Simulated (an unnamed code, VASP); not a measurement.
**Cross-check of Al35RuN36 (Ru_Al) between VASP and the unnamed code**

Wanted: the spread between two codes on one cell, functional and k mesh. The cell is taken from a series of runs on this material, whose earlier steps may have relaxed, scaled, displaced or heated it; both programs get it as it stands.

Program: the unnamed code. Level of theory: plane waves, with VASP 6.6.1 beside it; r2SCAN. Results are calculated unless marked as measured.

## 1. The structure

The cell holds 72 atoms: 35 Al, 36 N and 1 Ru. Cell: a = 9.320 Å, b = 9.320 Å, c = 9.956 Å, α = 90.0°, β = 90.0°, γ = 120.0°. It derives from AlN (AlN (P6_3mc)). Nearest the centre at fractional (0.444, 0.556, 0.500): Ru72 at 0.15 Å, N55 at 1.97 Å, N52 at 2.14 Å, N56 at 2.14 Å, N40 at 2.15 Å, N53 at 3.00 Å, Al22 at 3.05 Å, Al18 at 3.05 Å.

Structure file:

```
Al N Ru
1.0
     9.31957    0.00000    0.00000
    -4.65978    8.07098    0.00000
     0.00000    0.00000    9.95648
Al N Ru
35 36 1
Direct
  0.22190 0.11105 0.24977
  0.10906 0.22053 0.50062
  0.22168 0.11084 0.74953
  0.11030 0.22145 0.99897
  0.21617 0.44129 0.25050
  0.10941 0.55530 0.50078
  0.22290 0.44468 0.74832
  0.11034 0.55542 0.99891
  0.22187 0.77726 0.24975
  0.11056 0.88858 0.49905
  0.22173 0.77743 0.74956
  0.11059 0.88858 0.99998
  0.55415 0.11019 0.25155
  0.44379 0.22032 0.50082
  0.55557 0.11099 0.74938
  0.44375 0.22137 0.99889
  0.55790 0.44122 0.25018
  0.55448 0.44464 0.74845
  0.44394 0.55523 0.00220
  0.55788 0.78300 0.25051
  0.44390 0.88973 0.50078
  0.55448 0.77625 0.74831
  0.44374 0.88883 0.99890
  0.88881 0.11033 0.25155
  0.77735 0.22184 0.49805
  0.88813 0.11102 0.74942
  0.77726 0.22192 0.00069
  0.88896 0.44501 0.25155
  0.77876 0.55535 0.50081
  0.88817 0.44358 0.74937
  0.77782 0.55543 0.99888
  0.88809 0.77726 0.24977
  0.77867 0.89012 0.50063
  0.88830 0.77744 0.74953
  0.77771 0.88886 0.99895
  0.22117 0.11015 0.44027
  0.11007 0.21992 0.18820
  0.22124 0.11038 0.93977
  0.11024 0.22101 0.69171
  0.19064 0.42859 0.43466
  0.11014 0.55612 0.18809
  0.22184 0.44440 0.94151
  0.11038 0.55534 0.69178
  0.22112 0.77806 0.44027
  0.11076 0.88837 0.19019
  0.22124 0.77794 0.93975
  0.11074 0.88838 0.69002
  0.55348 0.11010 0.44115
  0.44303 0.21981 0.18807
  0.55564 0.11132 0.93986
  0.44380 0.22099 0.69180
  0.57031 0.42874 0.43452
  0.44417 0.55499 0.19811
  0.55479 0.44441 0.94156
  0.44412 0.55502 0.69725
  0.57064 0.80854 0.43468
  0.44299 0.88898 0.18809
  0.55473 0.77731 0.94149
  0.44383 0.88878 0.69179
  0.88890 0.11028 0.44090
  0.77742 0.22173 0.19139
  0.88785 0.11132 0.93993
  0.77743 0.22171 0.68980
  0.88904 0.44572 0.44115
  0.77932 0.55612 0.18808
  0.88789 0.44354 0.93985
  0.77812 0.55531 0.69180
  0.88901 0.77800 0.44026
  0.77921 0.88907 0.18817
  0.88880 0.77794 0.93976
  0.77814 0.88889 0.69171
  0.44420 0.55494 0.48414
```

## 2. The unnamed code: single point, r2SCAN

The unnamed code runs on its PAW soft_1 files.

A single point takes one fixed geometry, so differences don't come from the geometry; what else differs is listed under the comparison.

Input file input.yaml:

```yaml
crystal:
  checkpoint: "../qm1_M2.relax.run"
  host: checkpoint
basis:
  ecutwfc: 500
  xc_grid: 2
hamiltonian:
  xc: r2scan
  pseudopotentials: { kind: paw, paw: { folder: soft_1 } }
kpoints:
  mp_grid: { grid: [2, 2, 2], shift: [0.5, 0.5, 0.5] }
scf:
  occupations: { method: fermi_dirac, width: 0.01 }
  max_iter: 80
output:
  forces: true
  eigenvalues: true
  charged_corrections: { defect_position: [0.444444, 0.555556, 0.499602] }
checkpoint:
  read: "../qm1_M2.relax.run"
  write: "../qm1_M2.point_neutral.run"
  compress: false
  write_wavefunctions: false
  write_every: 100000
magnetization:
  spin_polarized: true
  initial_magnetization: 1
  spin_locking: { lock_magnetization: hard }
```

On the command line:

```
$ dft run input.yaml --threads 4 --pin off --max-ram 15073MiB --backend cpu --events-out ev --progress --plain --runs-dir out
```

Numbers of over 12 decimals in the logs are rounded to 6 here.

The program printed:

```text
Warning: This run holds its total moment fixed (magnetization.spin_locking.lock_magnetization: hard) and mixes its density by anderson or broyden (scf.mixing.algorithm, typed or taken by auto). Slabs with a fixed moment have converged under broyden above another state at the same moment, at the default mixing steps and at smaller ones, and under scf.lower_state_search: standard, light or off a state that such a mixer [...]
checkpoint.read: neither the saved density nor the saved orbitals are used: the state is of another total charge, and does not settle where this run's electrons and spins go. The run starts from its atoms. Which states do: the manual's quickstart, A charge series.
crystal.checkpoint: the structure is that of <dir>, a `relax` run, at its step 9: its result, under r2scan at a charge of -1 e; 72 atoms read, 1 with a starting moment; this deck's charge is 0 e; no density is read with it (checkpoint.read); crystal.structure_sha256 for this input is
Engine: dft, aarch64-unknown-linux-gnu
Pseudopotentials: kind: paw
Pseudopotential: Al, paw, valence charge 3, recommended cutoff 500 eV (meta_gga), soft_1/Al.paw
Pseudopotential: N, paw, valence charge 5, recommended cutoff 500 eV (meta_gga), soft_1/N.paw
Pseudopotential: Ru, paw, valence charge 16, recommended cutoff 500 eV (meta_gga), soft_1/Ru.paw
Functional definition: r2SCAN
  parameter k0 = 0.174
  parameter k1 = 0.065
  parameter a1 = 4.9479
  exchange = r2scan_x(k0 = k0, k1 = k1, a1 = a1)
  correlation = r2scan_c
Crystal: 72 atoms, lattice volume = 748.907 Å³
Basis set: ecut = 500 eV, 18913 PW (Γ), exchange–correlation on 144×144×150 points (8 copies of the dense FFT grid, shifted against one another)
Bands: 223, of which v1, the nominal top of the filled ones, is band 151 counted from 1 (150 counted from 0)
Symmetry: 1 space group operations
Space group: P1 (ITA 1), of the structure as read, at distance tolerance 9.1e-5 Å
Magnetic group: BNS 1.1 (UNI 1), of the structure as read, at distance tolerance 9.1e-5 Å
k-points: 4 of 8 (time reversal used)
Non-local potential: Al, projectors of the file, l = 0: 2, l = 1: 2, l = 2: 1
Non-local potential: N, projectors of the file, l = 0: 2, l = 1: 2, l = 2: 1
Non-local potential: Ru, projectors of the file, l = 0: 3, l = 1: 2, l = 2: 2, l = 3: 1
PAW form: soft (Blöchl's): semilocal exchange-correlation on the pseudo side does not see the compensation charge
PAW frozen core: Al, regenerated for the run's functional (the file was generated under x = pbe(κ = 0.804, μ = 0.219515), c = pbe(β = 0.066725))
PAW frozen core: N, regenerated for the run's functional (the file was generated under x = pbe(κ = 0.804, μ = 0.219515), c = pbe(β = 0.066725))
PAW frozen core: Ru, regenerated for the run's functional (the file was generated under x = pbe(κ = 0.804, μ = 0.219515), c = pbe(β = 0.066725))
PAW one-centre angular grid: Al, 302 points (default); XC on 160 Gauss nodes
PAW one-centre angular grid: N, 302 points (default); XC on 160 Gauss nodes
PAW one-centre angular grid: Ru, 590 points (default); XC on 160 Gauss nodes
Initial density: superposition of atomic densities (chi_scale 0.1, normalization cell, long waves kept (reshape's long-wave potential 0.05 eV rms))
Starting moments: Σ|m| = 3 μB on 72 of 72 sites
Initial wavefunctions: pseudopotential atomic-orbital guess
Functional: x = r2scan, c = r2scan; τ floored in thin density (d = 2e-4 eV/Å³)
SCF iter   1: F=—  HF=-38465.715080 eV  |F-HF|=—  |Δ(HF+E_count)|=         —  Δρ=4.34e-2 (↑4.34e-2 ↓4.32e-2)  dr2=6.52e1  dr2_τ=2.26e0  dr2_m=2.26e-1  M=1.000 μB ∫|m|=1.617 μB  β_m=1.00  ethr=3.10e-3  ⟨swp⟩=6.0  Hψ=7068  notcnv=0  defer=401
preconditioner: auto → Resta (q_TF=auto, 2.344 Å⁻¹)  ε∞=3.9  [insulator: Δε(μ)=0.099 eV  Ē_g=13.666 eV  σ=0.010 eV  W_gap=0.99  n_scr=162 (ndim 8)  ℏωp=23.2 eV  f_vac=0.000  D(μ)=0.59/eV (n_scr^D=0)  ε∞_Penn≈3.9]
spin=Collinear: Resta preconditioning applied to the charge; magnetization (m = ρ↑ − ρ↓) channel mixes plain (no charge-response kernel on spin).
SCF iter   2: F=—  HF=-38608.579298 eV  |F-HF|=—  |Δ(HF+E_count)|=    1.43e2  Δρ=3.19e-2 (↑3.18e-2 ↓3.19e-2)  dr2=3.63e1  dr2_τ=7.52e-2  dr2_m=7.10e-3  M=1.000 μB ∫|m|=1.564 μB  β_m=1.00  ethr=3.10e-3  ⟨swp⟩=2.0  Hψ=3244  notcnv=0  defer=528  κ⁻¹=1.0e0(r=1)
[...]
atom  67  N     -0.32544352    -0.24214074     0.08988679
  atom  68  N     -0.15641831    -0.04991252     0.30225322
  atom  69  Al     0.16666320     0.07954222     0.15704929
  atom  70  Al     0.03765432     0.05956247    -0.08986174
  atom  71  N     -0.01078981    -0.06136753     0.01365397
  atom  72  N     -0.17345340    -0.19513638    -0.25636075
  max |Σ_I F_I| component: 1.38e-2 eV/Å
--- Band table (eV; the first three rows and the last of 8) ---
  k-point 0 ↑: bands = [... 147 lower, 6.9182, 8.0487, 8.1116, 8.8238, 9.4793, 10.0798, 13.1320, 13.1746, ... 68 higher]
  k-point 1 ↑: bands = [... 147 lower, 6.9186, 8.0485, 8.1115, 8.8228, 9.4808, 10.0798, 13.1298, 13.1748, ... 68 higher]
  k-point 2 ↑: bands = [... 147 lower, 6.9418, 8.0495, 8.0866, 8.9477, 9.5482, 10.0716, 12.6137, 13.0631, ... 68 higher]
  k-point 3 ↓: bands = [... 147 lower, 6.9416, 8.2487, 8.3304, 9.7519, 10.2406, 10.3853, 12.6664, 13.1488, ... 68 higher]
```

Elapsed: 8.7 min, on 4 threads of Arm Neoverse V1, shared host; peak memory 4.8 GiB.

## 3. VASP: single point, r2SCAN

The same cell, functional, mesh and smearing now go to VASP, with its own data sets.

Lines of VASP's logs that name or quote its potential files are left out.

Input file INCAR:

```
SYSTEM = Al35RuN36
PREC = Accurate
ENCUT = 580
EDIFF = 1E-06
NELM = 200
ISMEAR = -1
SIGMA = 0.01
LREAL = Auto
ALGO = Normal
METAGGA = R2SCAN
LASPH = .TRUE.
NBANDS = 200
ISPIN = 2
MAGMOM = 0 0 0 0 -0 0 0 -0 0 0 -0 0 -0 0 0 0 0 0 -0 0 -0 0 0 -0 -0 0 0 0 0 -0 -0 0 -0 -0 -0 0 0 0 0 0.03 -0 0 -0 0 0 -0 -0 0.01 0 0 0 0.04 -0 0 0.02 0.05 0 0 0 0.01 0 0 -0 -0 -0 0 -0 0 -0 -0 0 0.49
LMAXMIX = 4
LORBIT = 11
LWAVE = .FALSE.
LCHARG = .FALSE.
ISIF = 2
ISYM = 0
NUPDOWN = 1
GGA_COMPAT = .FALSE.
LMIXTAU = .TRUE.
KPAR = 4
```

Input file POSCAR:

```
Al35RuN36
1.0
    9.3195655359      0.0000000860      0.0000000000
   -4.6597828424      8.0709804634      0.0000000000
    0.0000000000      0.0000000000      9.9564777190
Al N Ru
35 36 1
Direct
    0.2218977291      0.1110514338      0.2497738683
    0.1090593045      0.2205286763      0.5006248297
    0.2216846713      0.1108403565      0.7495318554
    0.1102993872      0.2214507286      0.9989682625
    0.2161728762      0.4412863257      0.2505021736
    0.1094107398      0.5552986477      0.5007799229
    0.2229030242      0.4446762662      0.7483195801
    0.1103447216      0.5554179901      0.9989069503
    0.2218716934      0.7772566280      0.2497548366
    0.1105631703      0.8885787952      0.4990461021
    0.2217346378      0.7774278193      0.7495595240
    0.1105885213      0.8885801827      0.9999797124
    0.5541455783      0.1101859242      0.2515485635
    0.4437921825      0.2203180552      0.5008234745
    0.5555731968      0.1109872353      0.7493786462
    0.4437537605      0.2213749346      0.9988939738
    0.5579001290      0.4412174797      0.2501839248
    0.5544790166      0.4446424681      0.7484520085
    0.4439427442      0.5552265849      0.0021987501
    0.5578827827      0.7829998129      0.2505052468
    0.4438958930      0.8897340757      0.5007799644
    0.5544847812      0.7762541541      0.7483070272
    0.4437372678      0.8888286025      0.9988973095
    0.8888101130      0.1103321775      0.2515520980
    0.7773453802      0.2218411809      0.4980541727
    0.8881331495      0.1110191746      0.7494233705
    0.7772645299      0.2219212826      0.0006937631
    0.8889551465      0.4450120467      0.2515533844
    0.7787637700      0.5553548270      0.5008109336
    0.8881720793      0.4435809511      0.7493655982
    0.7778177864      0.5554311674      0.9988848199
    0.8880909194      0.7772576233      0.2497662408
    0.7786695437      0.8901189417      0.5006346261
    0.8883017510      0.7774408464      0.7495282608
    0.7777095310      0.8888628680      0.9989461648
    0.2211653030      0.1101512981      0.4402746815
    0.1100735685      0.2199240556      0.1881975462
    0.2212350915      0.1103797091      0.9397693057
    0.1102430597      0.2210058674      0.6917092997
    0.1906448649      0.4285888433      0.4346593395
    0.1101404494      0.5561229898      0.1880922493
    0.2218442132      0.4444008156      0.9415144189
    0.1103806299      0.5553425608      0.6917812792
    0.2211189303      0.7780566518      0.4402661289
    0.1107613599      0.8883730642      0.1901866387
    0.2212364093      0.7779417526      0.9397544014
    0.1107428426      0.8883833046      0.6900232584
    0.5534797402      0.1100964931      0.4411506409
    0.4430325550      0.2198077536      0.1880707188
    0.5556382072      0.1113152433      0.9398635021
    0.4438024818      0.2209867347      0.6917959272
    0.5703073245      0.4287420732      0.4345189344
    0.4441697690      0.5549925034      0.1981123936
    0.5547919757      0.4444135780      0.9415635241
    0.4441242354      0.5550221571      0.6972532351
    0.5706407187      0.8085406256      0.4346781516
    0.4429917505      0.8889831929      0.1880894319
    0.5547349308      0.7773120463      0.9414922890
    0.4438307460      0.8887768095      0.6917936332
    0.8889025298      0.1102834727      0.4408951864
    0.7774193935      0.2217282435      0.1913852451
    0.8878473697      0.1113158678      0.9399291775
    0.7774348471      0.2217121491      0.6897986355
    0.8890385205      0.4457166593      0.4411532013
    0.7793207879      0.5561223366      0.1880758989
    0.8878866323      0.4435401935      0.9398464502
    0.7781165365      0.5553080661      0.6917985892
    0.8890127110      0.7779983970      0.4402585054
    0.7792145893      0.8890745153      0.1881736470
    0.8888045461      0.7779374486      0.9397555394
    0.7781442120      0.8888936111      0.6917082435
    0.4441960512      0.5549382527      0.4841358002
```

Input file KPOINTS:

```
Points of the shifted mesh
8
Reciprocal
 0.2500000000  0.2500000000  0.2500000000 1
 0.2500000000  0.2500000000  0.7500000000 1
 0.2500000000  0.7500000000  0.2500000000 1
 0.2500000000  0.7500000000  0.7500000000 1
 0.7500000000  0.2500000000  0.2500000000 1
 0.7500000000  0.2500000000  0.7500000000 1
 0.7500000000  0.7500000000  0.2500000000 1
 0.7500000000  0.7500000000  0.7500000000 1
```

The projector-augmented-wave data sets are Al, N and Ru_pv (PBE family, release 64).

On the command line:

```
$ mpirun -np 8 vasp_std
```

The program printed:

```text
[banner, memory and clock lines left out]
running    8 mpi-ranks, on    1 nodes
[...]
|                                                                             |
|           W    W    AA    RRRRR   N    N  II  N    N   GGGG   !!!           |
|           W    W   A  A   R    R  NN   N  II  NN   N  G    G  !!!           |
|           W    W  A    A  R    R  N N  N  II  N N  N  G       !!!           |
|           W WW W  AAAAAA  RRRRR   N  N N  II  N  N N  G  GGG   !            |
|           WW  WW  A    A  R   R   N   NN  II  N   NN  G    G                |
|           W    W  A    A  R    R  N    N  II  N    N   GGGG   !!!           |
|                                                                             |
|     For optimal performance we recommend to set                             |
|       NCORE = 2 up to number-of-cores-per-socket                            |
|     NCORE specifies how many cores store one orbital (NPAR=cpu/NCORE).      |
|     This setting can greatly improve the performance of VASP for DFT.       |
[...]
|                                                                             |
|     You enforced a specific xc type in the INCAR file but a different       |
|     [... a line on the potential file left out ...]
|     I HOPE YOU KNOW WHAT YOU ARE DOING!                                     |
|                                                                             |

 LDA part: xc-table for (None), standard interpolation
 POSCAR, INCAR and KPOINTS ok, starting setup
[...]
entering main loop
       N       E                     dE             d eps       ncg     rms          rms(c)
DAV:   1     0.132159102384E+04    0.13216E+04   -0.15616E+05  6464   0.154E+03
DAV:   2    -0.703128171051E+03   -0.20247E+04   -0.19353E+04  7880   0.316E+02
DAV:   3    -0.863777866170E+03   -0.16065E+03   -0.15923E+03  7664   0.951E+01
DAV:   4    -0.866633892917E+03   -0.28560E+01   -0.28425E+01  7632   0.132E+01
[...]
DAV:  21    -0.703497118036E+03   -0.16161E-04   -0.24106E-05  7048   0.154E-02    0.117E-02
DAV:  22    -0.703497120280E+03   -0.22444E-05   -0.74402E-06  7432   0.622E-03    0.571E-03
DAV:  23    -0.703497119453E+03    0.82726E-06   -0.87529E-07  3928   0.270E-03
   1 F= -.70349712E+03 E0= -.70349462E+03  d E =-.500827E-02  mag=     1.0000
```

Parts of OUTCAR (step 3):

```text
  FREE ENERGIE OF THE ION-ELECTRON SYSTEM (eV)
  ---------------------------------------------------
  free  energy   TOTEN  =      -703.4971194529 eV

  energy  without entropy=     -703.4921111855  energy(sigma->0) =     -703.49461532

 magnetization (x)
# of ion       s       p       d       tot
------------------------------------------
    1       -0.000   0.000   0.000   0.000
    2        0.001   0.001   0.000   0.002
    3        0.000   0.000   0.000   0.000
    4        0.000   0.000   0.000   0.000
    5        0.000   0.000   0.000   0.000
    6        0.000   0.001   0.000   0.001
    7        0.001   0.001   0.000   0.002
    8        0.000   0.000   0.000   0.000
    9       -0.000   0.000   0.000   0.000
   10        0.000   0.000   0.000   0.001
   11        0.000   0.000   0.000   0.000
   12        0.000   0.000   0.000   0.000
   13       -0.000  -0.000   0.000  -0.000
[...]
--------------------------------------------------
tot          0.024   0.099   0.679   0.802
```

The cell holds one magnetic atom, so no antiferromagnetic order fits into it.

## 4. Side by side

Known differences besides the potentials themselves: VASP starts from the moments at which the unnamed code ended; VASP keeps PBE cores, the unnamed code makes them for the functional; the data sets hold 301 valence electrons in the unnamed code (on its PAW soft_1 files) and 299 in VASP; the cutoff is 500 eV in the unnamed code and 580 eV in VASP (PREC = Accurate, projectors in real space); site moments are counted in spheres of each program's own size. Total energies have different zeros and are not compared.

The two programs side by side:

```tsv
quantity	unnamed code	VASP	difference
total moment, fixed by the input (μB)	1.00	1.00	0.00
moment on Ru72 (μB)	0.49	0.71	-0.22
```

Forces on 7 of the 72 atoms, those with the largest forces and the largest differences (eV/Å; atoms numbered as in POSCAR):

```tsv
atom	unnamed code x, y, z	VASP x, y, z
Al6	-0.888, 0.530, 0.390	-0.851, 0.429, 0.368
Al21	-0.644, 0.592, 0.288	-0.799, 0.523, 0.369
Al29	0.867, 0.421, 0.370	0.759, 0.393, 0.349
N40	1.808, 0.762, 0.322	1.475, 0.831, 0.309
N52	-1.639, 0.459, 0.366	-1.386, 0.807, 0.337
N55	-0.013, 0.077, -1.049	-0.038, 0.022, -1.001
N56	-0.190, -1.401, 0.323	0.012, -1.698, 0.303
```

The forces differ by 55 meV/Å r.m.s., which is 16.7 % of the r.m.s. force of 0.328 eV/Å (both taken over all components).

## 5. Results

```json
{
  "r.m.s. force difference (single point, r2SCAN)": "17 % of the r.m.s. force"
}
```

What this shows: The r.m.s. force difference is 17 % of the r.m.s. force (single point, r2SCAN), beyond the 3 % picked in this series as the mark of a large difference. The data sets hold unlike numbers of valence electrons (301 in the unnamed code and 299 in VASP), so part of the differences may come from the potentials. What causes the difference of the single point, r2SCAN pair stays open here. Such differences can come from data sets, numerical settings and the points named under the comparisons, not from the functional's error against experiment.

[Lines on the potential files, build, host, timing and source positions are cut from VASP's logs without a mark.]

[Logs are printed without paths, hosts, clocks, repeated set-up lines and the standing remarks that a program may print on its own settings, such as how far it seeks lower states.]

[Hosts, paths, dates, database ids (printed as entryN), source tags and the programs' standing remarks are cut or masked in the printed files.]

[VASP runs that did not converge can be left out without a line of their own.]
